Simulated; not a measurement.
**What DFT gives for WSCl4**

```xyz
12
Lattice="8.3915 0.0000 0.0000 -2.2372 5.7560 0.0000 -1.7334 -0.1433 6.7990" Properties=species:S:1:pos:R:3 pbc="T T T"
W     5.8377    0.7434    1.6773
W    -1.4168    4.8693    5.1217
Cl    3.8074    0.4266    1.7990
Cl    0.6134    5.1861    5.0000
Cl   -0.1717    0.6191    2.3626
Cl    4.5925    4.9937    4.4363
S     3.5626    1.6335    6.5848
S     0.8582    3.9792    0.2142
Cl    4.2039    2.5272    3.0446
Cl    0.2169    3.0855    3.7544
Cl    5.5707    4.2986    1.0634
Cl   -1.1499    1.3141    5.7356
```

The numbers come from plane-wave PAW DFT: r2SCAN, no spin polarisation, 500 eV, 3×3×3 (shifted by 0, 0.5, 0.5 steps) k points, fermi-dirac occupations (width 0.1 eV). Nothing was relaxed.

(1) Is it stable against the elements?

(2) Which atom feels the largest force, and which way?

(3) Is there a gap?

(4) What does the stress say?

(5) Describe some of the short contacts.

Origin: a database entry at a rescaled volume. Caveats: many states at the Fermi level without spin polarisation, so a magnetic state may lie lower; forces this large suggest misplaced atoms in the database entry; the k mesh is coarse if the cell is a metal; atoms or cell far from equilibrium.

Answers

(1) 0.26 eV an atom against the elements' usual phases (free molecules for gases, crystals otherwise, with no correction for O₂ or N₂), so at this geometry it isn't bound against them. Relaxing would lower it.

(2) The largest is on Cl3 (and as large on other atoms): 5.35 eV/Å, components (-3.97, -3.41, 1.10). It makes 147° with the line to a nearest neighbour, W1 at 2.06 Å, pointing away from it.

(3) It is a metal on this mesh, though the bands barely overlap, with about 7.6 states/eV a cell as the mean within 0.25 eV of the Fermi level, mostly W d (47 %) and Cl p (46 %).

(4) The pressure is 2.0 GPa (compression positive), so with the atoms held at these fractions the cell would first expand; the forces are large, so a full relaxation may end otherwise. The principal stresses -11.6, 3.5, 14.0 GPa differ, so its shape would change too.

(5) W–Cl at 2.06 Å: least valence density 1.20 e/Å³ and ELF 0.45 there. Cl–Cl at 2.47 Å: least valence density 0.40 e/Å³ and ELF 0.24 there. Cl–S at 2.84 Å: least valence density 0.21 e/Å³ and ELF 0.23 there. W–S at 2.22 Å is left out, since its least density falls inside a PAW sphere. Both are smooth PAW fields, read partly inside the augmentation spheres.

Cost: the run behind this (12 atoms in its input) took 33 s on one thread (processor not recorded). The program was a development build.
